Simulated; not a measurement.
**BaB₆: competing structures**

These are results of an electronic-structure code, DFT PBE, scalar-relativistic, plane waves, PAW, not measurements. All cells share a 420 eV cutoff and Γ-centred k meshes spaced at most about 0.3 Å⁻¹ (about 0.25 or finer for metals, 2π included). No spin polarisation.

Formation energies are uncorrected and refer to the elements' standard structures at the same level.

These are static total energies at zero pressure. Only the structures computed here compete, so a lower one can exist. Weakly bound directions are ill-defined at this level, which has no dispersion term (P6/mmm at 14.1 Å³/atom), and this can change margins and order among such cells.

Invented guesses and database cells were relaxed alike, and ends that match in structure were merged. ΔE counts from the first row. Coordination counts B atoms around Ba (those within 1.25 times the shortest such distance or 1.15 times the sum of covalent radii; a plus sign parts nearer from farther groups). The ends were matched against large subsets of the Crystallography Open Database and the Materials Project, so a missing match doesn't prove that a structure is unreported.

| # | reached from | type and space group | atoms | Å³/atom | coordination | ΔE (meV/atom) | gap on mesh (eV) | in databases |
| --- | --- | --- | --- | --- | --- | --- | --- | --- |
| 1 | a Materials Project cell | Pm-3m (No. 221) | 7 | 11.1 | Ba 24 | 0 | 0.00 | Materials Project, matches COD |
| 2 | random cell | P4/mmm (No. 123) | 7 | 10.8 | Ba 8+8 | 833 | 0.00 | no match |
| 3 | random cell | P6/mmm (No. 191) | 7 | 16.8 | Ba 12 | 935 | 0.00 | no match |
| 4 | Ti6O type (P-31m), changed on relaxing | P6/mmm (No. 191) | 7 | 14.1 | Ba 12 | 950 | 0.00 | no match |
| 5 | random cell | Fm-3m (No. 225) | 7 | 21.3 | Ba 6 | 1588 | 0.00 | no match |

The lowest: Space group Pm-3m (No. 221), cubic, a = 4.269 Å. Around Ba lie 24 B at 3.14 Å; B is surrounded by 5 B at 1.75–1.78 Å, 1 B at 2.52 Å and 4 Ba at 3.14 Å. Its energy over the elements is −0.43 eV/atom. It is a structure that the Crystallography Open Database (COD) lists.

Space group Pm-3m (No. 221). a = 4.269 Å, b = 4.269 Å, c = 4.269 Å, α = 90.00°, β = 90.00°, γ = 90.00°
| atom | site | symmetry | x | y | z |
| --- | --- | --- | --- | --- | --- |
| Ba | 1a | m-3m | 0.0000 | 0.0000 | 0.0000 |
| B | 6f | 4m.m | 0.2052 | 0.5000 | 0.5000 |

The second: Space group P4/mmm (No. 123), tetragonal, a = 4.081 Å, c = 4.544 Å. Ba has 8 B at 2.78 Å and 8 B at 3.05 Å; around B on a site of symmetry m2m lie 4 B at 1.82 Å, 2 B at 2.26 Å, 1 B at 2.57 Å and 2 Ba at 2.78 Å; B on a site of symmetry 4mm is surrounded by 4 B at 1.82 Å, 1 B at 1.96 Å, 1 B at 2.58 Å and 4 Ba at 3.05 Å. Counting B atoms around Ba, the first has Ba 24 and the second has Ba 8+8. The first holds B–B bonds in all directions (shortest 1.75 Å); the second holds B–B chains (shortest 1.82 Å). Cells relaxed within their symmetry can be saddle points.

Space group P4/mmm (No. 123). a = 4.081 Å, b = 4.081 Å, c = 4.544 Å, α = 90.00°, β = 90.00°, γ = 90.00°
| atom | site | symmetry | x | y | z |
| --- | --- | --- | --- | --- | --- |
| Ba | 1c | 4/mmm | 0.5000 | 0.5000 | 0.0000 |
| B | 4k | m.2m | 0.2227 | 0.2227 | 0.5000 |
| B | 2g | 4mm | 0.0000 | 0.0000 | 0.7840 |

Some structure types and database cells were kept out of the candidates from the start, so a known form may be missing.
